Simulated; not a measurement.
# Li2HfO3: energy above lowest point and pressure against volume scale

Results calculated with an electronic-structure code, not measured. Free energy against uniform scaling of the volume at fixed shape and fractions; periodic cell, basis, potentials, k mesh and filling as listed.

The cell before it is scaled or strained (space group C2/m, No. 12):
```
CELL_PARAMETERS angstrom
4.82060 -2.09640 0.00000
4.82060 2.09640 0.00000
-0.06920 0.00000 3.20720
ATOMIC_POSITIONS crystal
Li 0.65669 0.65669 0.50719
Li 0.34331 0.34331 0.49281
Hf 0.00000 0.00000 0.00000
O 0.85976 0.85976 0.49067
O 0.50000 0.50000 0.00000
O 0.14024 0.14024 0.50933
```

Settings of every row: functional PBEsol; dispersion none; potentials PAW; wave cutoff 500 eV; density cutoff 2000 eV; k mesh 6x6x6; k shift 0x0x0; occupations fixed; smearing width 0 eV; spin none.

Limits: no spin-orbit coupling, which can matter with elements this heavy; the cell comes from a prototype or a list of computed structures and needn't be the stable phase.

| row | volume scale | V (Å³/atom) | energy above lowest point (meV/atom) | pressure (GPa) |
| --- | --- | --- | --- | --- |
| 1 | 0.94 | 10.156 | 8.8 | 7.15 |
| 2 | 0.96 | 10.372 | 1.9 | 3.21 |
| 3 | 0.98 | 10.588 | 0 | -0.33 |
| 4 | 1 | 10.804 | 2.6 | -3.52 |
| 5 | 1.02 | 11.02 | 9.4 | -6.39 |
| 6 | 1.04 | 11.236 | 19.7 | -8.97 |
| 7 | 1.06 | 11.452 | ? | ? |

Question: what energy above lowest point and pressure should row 7 give?

Worked fit of energy above lowest point. Take u = (V_r/V)^(2/3) − 1 with V_r = 10.696 Å³ an atom, which is twice the finite (Eulerian) strain; such expansions in the strain, on which the Birch-Murnaghan equation of state is built, carry the rest volume and the bulk modulus. The shown rows have u = 0.03514, 0.02072, 0.00679, -0.00668, -0.0197, -0.0323. Least squares give energy above lowest point = 0.78 − 196.4 × u + 12078 × u² meV/atom; a straight line predicts inner rows, each left out in turn, worse (root mean square 5.3 against 0.051 meV/atom). The rows lie off it by 0.0, 0.0, 0.0, 0.0, 0.1, 0.0. Its lowest point lies at u = 0.0081, or V = 10.57 Å³ an atom, and the curvature there gives the bulk modulus at fixed shape and fractions, B = (4/9)(1 + u)² E″(u)/V = 165 GPa. Letting shape and atoms relax would as a rule lower it, by much in layered, chain or molecular crystals. The withheld row has u = -0.04451, so the fit gives 0.78 − 196.4 × (-0.04451) + 12078 × (-0.04451)² = 33.4 meV/atom.

The calculation gave 33.4 meV/atom. The fit meets it to the printed digit. This row lies beyond the range of the fit.

Worked fit of pressure. Take u = (V_r/V)^(2/3) − 1 with V_r = 10.696 Å³ an atom, which is twice the finite (Eulerian) strain; such expansions in the strain, on which the Birch-Murnaghan equation of state is built, carry the rest volume and the bulk modulus. The shown rows have u = 0.03514, 0.02072, 0.00679, -0.00668, -0.0197, -0.0323. Least squares give pressure = −1.968 + 236.66 × u + 630.9 × u² + 500 × u³ GPa; a parabola predicts inner rows, each left out in turn, worse (root mean square 0.0064 against 0.0026 GPa). All shown rows lie on it to the printed digit. The pressure vanishes at u = 0.0081, or V = 10.57 Å³ an atom, and there the bulk modulus at fixed shape and fractions is B = −V dP/dV = (2/3)(1 + u) dP/du = 166 GPa. Letting shape and atoms relax would as a rule lower it, by much in layered, chain or molecular crystals. The withheld row has u = -0.04451, so the fit gives −1.968 + 236.66 × (-0.04451) + 630.9 × (-0.04451)² + 500 × (-0.04451)³ = -11.30 GPa.

The calculation gave -11.28 GPa. The fit lies 0.02 GPa (0.11 % of the column's range) below it; its largest miss of a shown row is 0.00 GPa. This row lies beyond the range of the fit.

Cost: 7 timed runs behind this (inputs of 6 atoms) took 11 to 15 s of wall time each (median 13 s), on one thread of Arm Neoverse V1. The hosts were shared, so the times are rough. The program was a development build.
